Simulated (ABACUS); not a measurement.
# AlPt (Pm-3m) in ABACUS: reference runs, part 2 of 2

ABACUS 3.10.1.

## (10) Single point, PBE

Contents of INPUT:

```
INPUT_PARAMETERS
suffix              AlPt
calculation         scf
basis_type          pw
pseudo_dir          ./
symmetry            1
dft_functional      pbe
ecutwfc             84
pseudo_rcut         10
nspin               1
nbands              15
ks_solver           dav
smearing_method     fd
smearing_sigma      0.00367493
scf_thr             1e-08
scf_nmax            100
mixing_type         broyden
mixing_beta         0.7
cal_force           1
cal_stress          1
out_chg             1
out_pot             2
out_elf             1
```

Contents of STRU:

```
ATOMIC_SPECIES
Pt 195.0840 Pt.upf
Al 26.9815 Al.upf

LATTICE_CONSTANT
1.8897261246

LATTICE_VECTORS
3.0915460000 0.0000000000 0.0000000000
0.0000000000 3.0915460000 0.0000000000
0.0000000000 0.0000000000 3.0915460000

ATOMIC_POSITIONS
Direct

Pt
0.0
1
0.5000000000 0.5000000000 0.5000000000 1 1 1

Al
0.0
1
0.0000000000 0.0000000000 0.0000000000 1 1 1
```

Contents of KPT:

```
K_POINTS
0
Gamma
9 9 9 0 0 0
```

Potentials or basis: PseudoDojo NC SR 0.4.1 PBE standard, plane waves.

Launch:

```console
$ OMP_NUM_THREADS=1 mpirun -np 4 abacus > log
```

running log:

```text
ABACUS v3.10.1

               Atomic-orbital Based Ab-initio Computation at UStc

 ------------------------------------------------------------------------------------

 READING GENERAL INFORMATION
                           global_out_dir = OUT.AlPt/
                           global_in_card = INPUT
                               pseudo_dir = ./
                              orbital_dir =
                                    DSIZE = 4
                                    GSIZE = 1

 READING UNITCELL INFORMATION
                                    ntype = 2
                  lattice constant (Bohr) = 1.88973
              lattice constant (Angstrom) = 1

 READING ATOM TYPE 1
                               atom label = Pt
                      L=0, number of zeta = 1
                      L=1, number of zeta = 1
                      L=2, number of zeta = 1
             number of atom for this type = 1

 READING ATOM TYPE 2
                               atom label = Al
                      L=0, number of zeta = 1
                      L=1, number of zeta = 1
                      L=2, number of zeta = 1
             number of atom for this type = 1

                        TOTAL ATOM NUMBER = 2
DIRECT COORDINATES
    atom                   x                   y                   z     mag                  vx                  vy                  vz
taud_Pt1            0.5000000000        0.5000000000        0.5000000000  0.0000        0.0000000000        0.0000000000        0.0000000000
taud_Al1            0.0000000000        0.0000000000        0.0000000000  0.0000        0.0000000000        0.0000000000        0.0000000000

                          Volume (Bohr^3) = 199.399
                             Volume (A^3) = 29.5479

 Lattice vectors: (Cartesian coordinate: in unit of a_0)
             +3.09155                  +0                  +0
                   +0            +3.09155                  +0
                   +0                  +0            +3.09155
 Reciprocal vectors: (Cartesian coordinate: in unit of 2 pi/a_0)
            +0.323463                  -0                  +0
                   -0           +0.323463                  -0
                   +0                  -0           +0.323463
 The esolver type has been set to : ksdft_pw

                PAO radial cut off (Bohr) = 10

 Read in pseudopotential file is Pt.upf
                     pseudopotential type = NC
[... 317 lines left out ...]
 Density error is 8.4395413384e-11
                          Error Threshold = 7.60873926172e-11
----------------------------------------------------------
     Energy           Rydberg                 eV
----------------------------------------------------------
 E_KohnSham     -265.9555325047      -3618.5106566875
 E_KS(sigma->0) -265.9552715264      -3618.5071058964
 E_Harris       -265.9556491285      -3618.5122434362
 E_band         -16.0385023854       -218.2150198278
 E_one_elec     -99.5171550010       -1354.0003567627
 E_Hartree      59.9636844140        815.8477811042
 E_xc           -49.8527199112       -678.2810515904
 E_Ewald        -176.5488200500      -2402.0699278563
 E_entropy(-TS) -0.0005219565        -0.0071015824
 E_descf        0.0000000000         0.0000000000
 E_exx          0.0000000000         0.0000000000
 E_Fermi        1.2468576791         16.9643690307
----------------------------------------------------------

 charge density convergence is achieved
 final etot is -3618.5106567 eV
 EFERMI = 16.964369031 eV
The vacuum level is 6.1566567679 eV

 STATE ENERGY(eV) AND OCCUPATIONS    NSPIN == 1
 1/35 kpoint (Cartesian) = 0.0000 0.0000 0.0000 (650 pws)
       1       -81.9881     0.00274348
       2       -36.1289     0.00274348
       3       -36.1289     0.00274348
       4       -36.1289     0.00274348
       5        5.46158     0.00274348
       6        11.4364     0.00274348
       7        11.4364     0.00274348
       8        14.3866     0.00274348
       9        14.3866     0.00274348
      10        14.3866     0.00274348
      11        20.8720    3.14336e-37
      12        20.8720    3.14336e-37
      13        20.8720    3.14336e-37
      14        26.0304    4.91311e-82
      15        26.0304    4.91310e-82
[... 71 lines left out ...]
       2       -36.1372      0.0329218
       3       -36.1369      0.0329218
       4       -36.1275      0.0329218
       5        5.91007      0.0329218
       6        11.5596      0.0329218
       7        11.5979      0.0329218
       8        13.9358      0.0329218
       9        14.1502      0.0329218
      10        14.2524      0.0329218
      11        20.0104    1.14919e-28
      12        20.0460    5.63667e-29
      13        21.6682    4.58085e-43
      14        25.6547    1.08172e-77
      15        27.1979        0.00000

[... levels at 29 further k points ...]

------------------------------------------------------------------------------------------
 TOTAL-FORCE (eV/Angstrom)
------------------------------------------------------------------------------------------
                       Pt1         0.0000000000         0.0000000000         0.0000000000
                       Al1         0.0000000000         0.0000000000         0.0000000000
------------------------------------------------------------------------------------------

----------------------------------------------------------------
 TOTAL-STRESS (KBAR)
----------------------------------------------------------------
        -5.5967663995         0.0000000000         0.0000000000
        -0.0000000000        -5.5967663995        -0.0000000000
        -0.0000000000         0.0000000000        -5.5967663995
----------------------------------------------------------------
 TOTAL-PRESSURE: -5.596766 KBAR

 --------------------------------------------
 !FINAL_ETOT_IS -3618.5106566875469980 eV
 --------------------------------------------
```

Results:

```yaml
Free_energy: -3618.5107 eV
Pressure: -0.6 GPa
Band_gap_on_the_k_mesh: none (metal or under the smearing width)
```

Levels at points of the mesh, in eV from the Fermi level:
```
           k point  band 7  band 8  band 9  band 10  band 11  band 12
(0.00, 0.00, 0.00)   -5.53   -2.58   -2.58    -2.58     3.91     3.91
```

## (11) Single point, PBE (atoms moved at random, drawn with an rms of 0.05 Å)

INPUT is that of step 10.

Changes to STRU since step 10:

```diff
@@ -18,3 +18,3 @@
 1
-0.5000000000 0.5000000000 0.5000000000 1 1 1
+0.5062850000 0.5196950000 0.4906740000 1 1 1
 
@@ -23,2 +23,2 @@
 1
-0.0000000000 0.0000000000 0.0000000000 1 1 1
+-0.0009840000 -0.0052820000 0.0038540000 1 1 1
```

KPT is that of step 10.

Launch:

```console
$ OMP_NUM_THREADS=1 mpirun -np 4 abacus > log
```

The run converged. Its results:

* Free energy: -3618.4949 eV
* Pressure: -0.1 GPa
* Largest force: 0.353 eV/Å
* Band gap on the k mesh: none (metal or under the smearing width)

Forces on the atoms (eV/Å):
```
Pt  -0.090 -0.301  0.162
Al   0.090  0.301 -0.162
```

Stress tensor (GPa, compression positive):
```
 0.05  0.22 -0.12
 0.22 -0.19 -0.41
-0.12 -0.41 -0.01
```

Levels at points of the mesh, in eV from the Fermi level:
| k point | band 9 | band 10 | band 11 | band 12 |
| --- | --- | --- | --- | --- |
| (0.00, 0.00, 0.00) | -2.58 | -2.58 | 3.92 | 3.92 |

## (12) Overview

```csv
task,cell,gap on the mesh (eV),pressure (GPa)
equation of state,as given,-,-
single point,as given,none,-0.6
single point,"atoms moved at random, drawn with an rms of 0.05 Å",none,-0.1
```

Alike in all rows: level PBE; potentials or basis PseudoDojo NC SR 0.4.1 PBE standard, plane waves; no spin polarisation; k mesh 9 × 9 × 9; cutoff (eV) 1143; smearing fermi-dirac 0.05 eV.

Total energies depend on the potentials used, so only differences within one code and one set of settings carry meaning.
